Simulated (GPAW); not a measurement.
Runs of GPAW 26.7.0 on GeSe. The structure is cubic, space group Fm-3m (No. 225). Conventional cell: a = 5.617 Å, b = 5.617 Å, c = 5.617 Å, α = 90.00°, β = 90.00°, γ = 90.00°. Se (site symmetry m-3m) is surrounded by 6 Ge at 2.81 Å. Ge (site symmetry m-3m) is surrounded by 6 Se at 2.81 Å. Measurements of this composition are mostly on another form, of space group No. 62.

| task | level | potentials or basis | cutoff (eV) | smearing | maxiter | random start of the orbitals | older calculator (legacy_gpaw) | eigensolver | grid spacing | other keys | gap on the mesh (eV) | pressure (GPa) |
| --- | --- | --- | --- | --- | --- | --- | --- | --- | --- | --- | --- | --- |
| single point | PBEsol | PAW data sets generated in the run's folder for this functional, pw | 600 | gaussian 0.02 eV | 150 | - | - | - | - | - | 0.20 | -2.1 |
| atomic charges | revPBE | the program's PAW data sets (release 1.2.1) made for this functional, lcao:dzp | - | fermi-dirac 0.05 eV | 100 | yes | yes | ppcg | 0.16 Å | several, not listed | 0.12 | - |
| single point | RPBE | the program's PAW data sets (release 1.2.1) made for this functional, pw | 600 | gaussian 0.02 eV | 150 | - | - | - | - | - | 0.12 | (b) |
| single point | PBE | GPAW PAW data sets (gpaw-data 1.2.1), pw | 600 | gaussian 0.1 eV | 150 | - | - | - | - | - | (a) | 1.2 |

Alike in all rows: no spin polarisation; cell as given; k mesh 8 × 8 × 8.

Q: Estimate the missing entries.

A: (a) 0.14; (b) 2.9.

Caveats: the basis of atomic orbitals isn't converged, which shifts pressures, moduli and gaps (some runs).

A k mesh can miss the band edges, and the runs leave out spin-orbit coupling on Ge, Se.

Run times: 4 timed runs behind this (inputs of 2 atoms) took 8.6 to 52 s of wall time each, on one thread of Arm Neoverse V1 or Intel Xeon Platinum 8488C (Sapphire Rapids). For example: PBE single point, 8.6 s; RPBE single point, 9.2 s; PBEsol single point, 11 s. This isn't a like-for-like benchmark. The hosts were shared, so the times are rough.
